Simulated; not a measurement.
# BaAlSn: strain energy, fitted

BaAlSn, P-6m2, a = 4.679 Å, c = 5.177 Å. The structure is a Materials Project entry; whether it is the stable form wasn't checked. The program: PBE, PAW, 420 eV, Γ-centred 12×12×8 mesh on 3 atoms, Gaussian smearing 0.10 eV; no spin polarisation. Series: strain along c alone, the other axes held, atoms fixed by symmetry; x is the strain in per cent. y is the free energy over the unstrained cell, V0 = 32.715 Å³/atom.

```
x (%) y (meV/atom)
 -4.5             ?
 -3.0          4.86
 -1.5          1.18
  0.0          0.00
  1.5          1.17
  3.0          4.55
  4.5         10.01
```

Fit y = c2 x² + c3 x³ to the other rows, turn c2 into a modulus, and predict the missing energy.

Least squares on the rows shown. y = 0.5220 x² − 0.006075 x³. In eV per unit strain² c2 is 5.220; this is C33 with relaxed ions (E = ½ C33 V0 ε²): 2 × 5.220 × 160.2 / (32.715) = 51 GPa. At x = -4.5 the fit asked for gives 11.12 meV/atom. The run gave 11.16 meV/atom, so the fit is 0.04 meV/atom too low, a small miss on the scale of the series.

Cost: 7 of the runs behind this (PBE single point; inputs of 3 atoms) needed 11 to 20 s of wall time each (median 13 s), on one thread (processor not recorded). The program was a development build.
